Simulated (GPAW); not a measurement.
# Co (Fd-3m) in GPAW: further runs

Runs on Co. Level: PBEsol. Tasks: single point.

Program: GPAW 26.7.0. These are calculated values, not measurements. Logs are shortened: lines on timing, memory, paths and dates and some standing lists are left out, and cuts for length are marked. The log counts tension as positive stress, the text compression.

## (1) The structure

Symmetry: Fd-3m, No. 227, cubic system. Conventional cell: a = 6.435 Å, b = 6.435 Å, c = 6.435 Å, α = 90.00°, β = 90.00°, γ = 90.00°. Co (site symmetry -3m) has 6 Co at 2.28 Å as nearest neighbours. Co (site symmetry -43m) has 16 Co at 2.67 to 2.79 Å as nearest neighbours.

This isn't the form of Co at room conditions, which is hcp.

## (2) Single point, PBEsol

run.py reads:

```python
from ase import Atoms
from ase.dft.bandgap import bandgap
from ase.io import write
from ase.units import GPa
from gpaw import GPAW, PW, setup_paths

setup_paths.insert(0, '.')

atoms = Atoms(['Co', 'Co', 'Co', 'Co', 'Co', 'Co'],
              cell=[[0.0, 3.21737176, 3.21737176],
                    [3.21737176, 0.0, 3.21737176],
                    [3.21737176, 3.21737176, 0.0]],
              scaled_positions=[[0.125, 0.125, 0.125],
                                [0.625, 0.125, 0.125],
                                [0.125, 0.625, 0.125],
                                [0.125, 0.125, 0.625],
                                [0.5, 0.5, 0.5],
                                [0.75, 0.75, 0.75]],
              pbc=True)

calc = GPAW(mode=PW(600),
            xc='PBEsol',
            kpts={'size': (7, 7, 7), 'gamma': True},
            occupations={'name': 'fermi-dirac', 'width': 0.05},
            nbands=53,
            convergence={'density': 1e-05, 'energy': 1e-05},
            maxiter=150,
            txt='gpaw.txt')
atoms.calc = calc
energy = atoms.get_potential_energy()
forces = atoms.get_forces()
stress = atoms.get_stress()
calc.write('gs.gpw')
write('result.traj', atoms)
print(f'Energy: {energy:.6f} eV')
print('Forces (eV/A):')
print(forces.round(4))
print('Stress (GPa):', (stress / GPa).round(3))
print('Fermi level:', round(calc.get_fermi_level(), 4), 'eV')
print(f'Gap: {bandgap(calc)[0]:.4f} eV, direct: {bandgap(calc, direct=True)[0]:.4f} eV')
```

Potentials or basis: PAW data sets generated in the run's folder for this functional, pw.

Command:

```
$ gpaw-setup -f PBEsol Co
$ OMP_NUM_THREADS=1 python run.py
```

gpaw.txt:

```text
__  _  _
 | _ |_)|_||  |
 |__||  | ||/\| - 26.7.0

Input parameters:
  mode=PW(ecut=600.0),
  convergence={'density': 1e-05, 'energy': 1e-05},
  kpts=MonkhorstPack(size=(7, 7, 7), gamma=True),
  maxiter=150,
  nbands=53,
  occupations=Occupations(name='fermi-dirac', width=0.05),
  xc=XC(name='PBEsol')

Diagonalizing LCAO Hamiltonian
Converting LCAO to pw mode

                    Co

               Co
        Co
           Co
            Co
       Co

Atoms  # Å, Bohr magnetons
|   | symbol |        x |        y |        z |    initial magnetic moments |
|---|--------|----------|----------|----------|-----------------------------|
| 0 |     Co | 0.804343 | 0.804343 | 0.804343 | ( 0.0000,  0.0000,  0.0000) |
| 1 |     Co | 0.804343 | 2.413029 | 2.413029 | ( 0.0000,  0.0000,  0.0000) |
| 2 |     Co | 2.413029 | 0.804343 | 2.413029 | ( 0.0000,  0.0000,  0.0000) |
| 3 |     Co | 2.413029 | 2.413029 | 0.804343 | ( 0.0000,  0.0000,  0.0000) |
| 4 |     Co | 3.217372 | 3.217372 | 3.217372 | ( 0.0000,  0.0000,  0.0000) |
| 5 |     Co | 4.826058 | 4.826058 | 4.826058 | ( 0.0000,  0.0000,  0.0000) |

Unit cell  # Å
| periodic |        x |        y |        z |  lengths |    angles |
|----------|----------|----------|----------|----------|-----------|
|      yes | 0.000000 | 3.217372 | 3.217372 | 4.550051 | 60.000000 |
|      yes | 3.217372 | 0.000000 | 3.217372 | 4.550051 | 60.000000 |
|      yes | 3.217372 | 3.217372 | 0.000000 | 4.550051 | 60.000000 |

Number of symmetries: 24
Symmetry operations  # r_c * U_cc + t_c -> r_c
|    | kind |            matrix            |
|----|------|------------------------------|
|  0 |  E   |  1, 0, 0,  0, 1, 0,  0, 0, 1 |
|  1 |  σ   |  1, 0, 0,  0, 0, 1,  0, 1, 0 |
|  2 |  σ   |  1, 0,-1,  0, 1,-1,  0, 0,-1 |
|  3 |  C3  |  1, 0,-1,  0, 0,-1,  0, 1,-1 |
|  4 |  C3  |  1,-1, 0,  0,-1, 1,  0,-1, 0 |
|  5 |  σ   |  1,-1, 0,  0,-1, 0,  0,-1, 1 |
|  6 |  σ   |  0, 1, 0,  1, 0, 0,  0, 0, 1 |
|  7 |  C3  |  0, 1, 0,  0, 0, 1,  1, 0, 0 |
|  8 |  C2  |  0, 1,-1,  1, 0,-1,  0, 0,-1 |
|  9 |  S4  |  0, 1,-1,  0, 0,-1,  1, 0,-1 |
| 10 |  C3  |  0, 0, 1,  1, 0, 0,  0, 1, 0 |
| 11 |  σ   |  0, 0, 1,  0, 1, 0,  1, 0, 0 |
| 12 |  S4  |  0, 0,-1,  1, 0,-1,  0, 1,-1 |
| 13 |  C3  |  0, 0,-1,  0, 1,-1,  1, 0,-1 |
| 14 |  S4  |  0,-1, 1,  1,-1, 0,  0,-1, 0 |
| 15 |  C2  |  0,-1, 1,  0,-1, 0,  1,-1, 0 |
| 16 |  C3  |  0,-1, 0,  1,-1, 0,  0,-1, 1 |
| 17 |  S4  |  0,-1, 0,  0,-1, 1,  1,-1, 0 |
| 18 |  S4  | -1, 1, 0, -1, 0, 1, -1, 0, 0 |
| 19 |  C3  | -1, 1, 0, -1, 0, 0, -1, 0, 1 |
| 20 |  C3  | -1, 0, 1, -1, 1, 0, -1, 0, 0 |
| 21 |  S4  | -1, 0, 1, -1, 0, 0, -1, 1, 0 |
| 22 |  σ   | -1, 0, 0, -1, 1, 0, -1, 0, 1 |
| 23 |  C2  | -1, 0, 0, -1, 0, 1, -1, 1, 0 |

BZ-sampling:
  Number of BZ points: 343
  Number of IBZ points: 20

  Monkhorst-Pack size: [7, 7, 7]
  Monkhorst-Pack shift: [0, 0, 0]

K-points  # in reciprocal-cell coordinates
|     |                                coordinates |     weight |
|-----|--------------------------------------------|------------|
|   0 | (  0.00000000,   0.00000000,   0.00000000) | 0.00291545 |
|   1 | (  0.14285714,   0.14285714,   0.00000000) | 0.01749271 |
|   2 | (  0.14285714,   0.14285714,   0.14285714) | 0.02332362 |
|   3 | (  0.28571429,   0.14285714,   0.14285714) | 0.03498542 |
|   4 | (  0.28571429,   0.28571429,   0.00000000) | 0.01749271 |
|   5 | (  0.28571429,   0.28571429,   0.14285714) | 0.06997085 |
|   6 | (  0.28571429,   0.28571429,   0.28571429) | 0.02332362 |
|   7 | (  0.42857143,  -0.28571429,  -0.28571429) | 0.03498542 |
|   8 | (  0.42857143,   0.28571429,  -0.42857143) | 0.13994169 |
|   9 | (  0.42857143,   0.28571429,  -0.28571429) | 0.06997085 |
| ... |                                            |            |
|  19 | (  0.42857143,   0.42857143,   0.42857143) | 0.02332362 |

Plane wave coefficients: 2239
Cutoff: 600.0 eV

Spin-components: 1 (collinear spins)
Bands:           53
Projectors:      36
Spin-degeneracy: 2
Datatype:        complex128

Parallelization:
  kpt:    1
  domain: 1
  band:   1

Density:
  Valence electrons: 54.0
  Components: 1
  Grid points: [27 27 27]
  Charge: 0.0  # |e|

Potential:
  Grid points: [27 27 27]

species:
  Co:
    name:    Cobalt
    Z:       27.0
    valence: 9
    core:    18
    charge:  0.0  # [|e|]
    compensation charges:
      type: gauss
      rc: 0.32  # [Å]
      lmax: 2
    cutoffs:
      filter: 1.87  # [Å]
      core: 2.55  # [Å]
    projectors
    | kind |    occ | energy [eV] | rcut [Å] |
    |------|--------|-------------|----------|
    |   4s |  2.000 |      -5.488 |    1.005 |
    |   4p |  0.000 |      -1.248 |    1.058 |
    |   3d |  7.000 |      -8.230 |    1.005 |
    |    s |        |      21.723 |    1.005 |
    |    p |        |      25.963 |    1.058 |
    |    d |        |      18.981 |    1.005 |

    Using partial waves for Co as LCAO basis

Reference energy: -227213.162951  # eV

eigensolver:
[... 26 lines left out ...]
convergence criteria:
- Maximum integral of absolute [dens]ity change: 1e-05 electrons / valence electron
- Maximum [total energy] change in last 3 cyles: 1e-05 eV / valence electron
- Maximum integral of absolute [eigenst]ate change: 4e-08 eV^2 / valence electron
maximum number of iterations: 150

SCF iterations
|iter     | |      energy | eigst |  dens |
|---------|-|-------------|-------|-------|
|iter:   1| |  -50.942197 | +0.46 |       |
|iter:   2| |  -51.550891 | -1.29 | -1.08 |
|iter:   3| |  -50.686620 | -2.32 | -1.04 |
|iter:   4| |  -50.647205 | -3.31 | -1.54 |
|iter:   5| |  -50.530178 | -2.55 | -1.63 |
|iter:   6| |  -50.525338 | -2.97 | -1.77 |
|iter:   7| |  -50.544359 | -2.94 | -1.89 |
|iter:   8| |  -50.612835 | -3.16 | -2.10 |
|iter:   9| |  -50.555745 | -3.84 | -1.74 |
|iter:  10| |  -50.558317 | -4.65 | -2.56 |
|iter:  11| |  -50.564026 | -4.38 | -2.69 |
|iter:  12| |  -50.565602 | -4.30 | -2.85 |
|iter:  13| |  -50.565657 | -5.58 | -3.76 |
|iter:  14| |  -50.565653c| -6.13 | -3.83 |
|iter:  15| |  -50.565657c| -7.15 | -4.50 |
|iter:  16| |  -50.565653c| -7.79c| -4.58 |
|iter:  17| |  -50.565650c| -8.12c| -4.89 |
|iter:  18| |  -50.565649c| -8.40c| -5.42c|

Converged in 18 steps
Energy contributions relative to reference atoms: (reference = -227213.162951)

Energy contributions:
  Kinetic:          37.402479
  Coulomb:         -29.970807
  Zero:             -0.305087
  External:          0.000000
  Xc:              -57.599523
  Entropy:          -0.185422
  Spinorbit:         0.000000
  ----------------------------
  Free energy:     -50.658360
  Extrapolated:    -50.565649

dipole moment: (-20.785367, -20.785367, -20.785367)  # |e|*Ang

Fermi level: 10.026
Eigenvalues  # (at kpt = [0.000, 0.000, 0.000])
| band index |      eig [eV] | occ [0-2] |
|------------|---------------|-----------|
|          0 |         1.162 |     2.000 |
|        ... |               |           |
|         18 |         8.992 |     2.000 |
|         19 |         8.992 |     2.000 |
|         20 |         9.675 |     1.998 |
|         21 |         9.675 |     1.998 |
|         22 |         9.675 |     1.998 |
|         23 |        10.003 |     1.221 |
|         24 |        10.003 |     1.221 |
|         25 |        10.003 |     1.221 |
|         26 |        10.372 |     0.002 |
|         27 |        10.372 |     0.002 |
|         28 |        11.085 |     0.000 |
|         29 |        11.085 |     0.000 |
|         30 |        11.085 |     0.000 |
|         31 |        11.426 |     0.000 |
|         32 |        13.440 |     0.000 |
|         33 |        13.440 |     0.000 |
|        ... |               |           |
|         52 |        35.849 |     0.000 |

No gap
No difference between direct/indirect transitions

Forces  # eV/Ang
|        x |        y |        z |
|----------|----------|----------|
|  0.00000 |  0.00000 |  0.00000 |  # Co   0
|  0.00000 | -0.00000 | -0.00000 |  # Co   1
| -0.00000 |  0.00000 | -0.00000 |  # Co   2
| -0.00000 | -0.00000 |  0.00000 |  # Co   3
|  0.00000 |  0.00000 | -0.00000 |  # Co   4
|  0.00000 |  0.00000 |  0.00000 |  # Co   5

Stress tensor  # eV/Ang^3
|        x |        y |        z |
|----------|----------|----------|
| 0.079093 | 0.000000 | 0.000000 |
| 0.000000 | 0.079093 | 0.000000 |
| 0.000000 | 0.000000 | 0.079093 |

# Writing to gs.gpw (mode='')
```

It took 2.6 min on 1 thread of Intel Xeon Platinum 8259CL at 2.50GHz (Skylake/Cascade Lake), shared host; peak memory 0.22 GiB.

What came out:

```yaml
Free_energy: -50.6584 eV
Pressure: -12.7 GPa
Band_gap_on_the_k_mesh: none (metal or under the smearing width)
```

Caveat: the run has no spin polarisation.

## (3) Single point, PBEsol, collinear spin, ferromagnetic start

Edit run.py of step 2 so:

```diff
@@ -19,2 +19,3 @@
               pbc=True)
+atoms.set_initial_magnetic_moments([2.0, 2.0, 2.0, 2.0, 2.0, 2.0])
 
@@ -38,2 +39,3 @@
 print('Stress (GPa):', (stress / GPa).round(3))
+print('Moments:', calc.get_magnetic_moments().round(3))
 print('Fermi level:', round(calc.get_fermi_level(), 4), 'eV')
```

Potentials or basis: PAW data sets generated in the run's folder for this functional, pw.

Command:

```
$ gpaw-setup -f PBEsol Co
$ OMP_NUM_THREADS=1 python run.py
```

Run time: 4.7 min. Hardware: 1 thread of Intel Xeon Platinum 8259CL at 2.50GHz (Skylake/Cascade Lake), shared host; peak memory 0.28 GiB.

The run converged. Its results:

```yaml
Free_energy: -52.4273 eV
Pressure: -2.6 GPa
Band_gap_on_the_k_mesh: none (metal or under the smearing width)
Net_moment: 9.87 μB per cell
Site_moments: Co +1.67, +1.77 μB
```

Levels at points of the mesh, in eV from the Fermi level:
Spin up:
| k point | band 29 | band 30 | band 31 | band 32 | band 33 | band 34 | band 35 | band 36 |
| --- | --- | --- | --- | --- | --- | --- | --- | --- |
| (0.00, 0.00, 0.00) | -0.16 | -0.16 | -0.16 | 0.98 | 2.63 | 2.63 | 2.63 | 6.36 |
Spin down:
```tsv
k point	band 19	band 20	band 21	band 22	band 23	band 24	band 25	band 26
(0.00, 0.00, 0.00)	-0.55	-0.55	0.12	0.12	0.12	0.58	0.58	0.58
```

## (4) Single point, PBEsol, collinear spin, ferromagnetic start

Edit run.py of step 3 so:

```diff
@@ -19,3 +19,3 @@
               pbc=True)
-atoms.set_initial_magnetic_moments([2.0, 2.0, 2.0, 2.0, 2.0, 2.0])
+atoms.set_initial_magnetic_moments([3.5, 3.5, 3.5, 3.5, 3.5, 3.5])
```

Command:

```
$ gpaw-setup -f PBEsol Co
$ OMP_NUM_THREADS=1 python run.py
```

Wall time 5.8 min (1 thread of Intel Xeon Platinum 8259CL at 2.50GHz (Skylake/Cascade Lake), shared host); peak memory 0.28 GiB.

Results (log left out):

* Free energy: -52.4273 eV
* Pressure: -2.6 GPa
* Band gap on the k mesh: none (metal or under the smearing width)
* Net moment: 9.87 μB per cell
* Site moments: Co +1.67, +1.77 μB

Levels at points of the mesh, in eV from the Fermi level:
Spin up:
```
           k point  band 29  band 30  band 31  band 32  band 33  band 34  band 35  band 36
(0.00, 0.00, 0.00)    -0.16    -0.16    -0.16     0.98     2.63     2.63     2.63     6.36
```
Spin down:
| k point | band 19 | band 20 | band 21 | band 22 | band 23 | band 24 | band 25 | band 26 |
| --- | --- | --- | --- | --- | --- | --- | --- | --- |
| (0.00, 0.00, 0.00) | -0.55 | -0.55 | 0.12 | 0.12 | 0.12 | 0.58 | 0.58 | 0.58 |
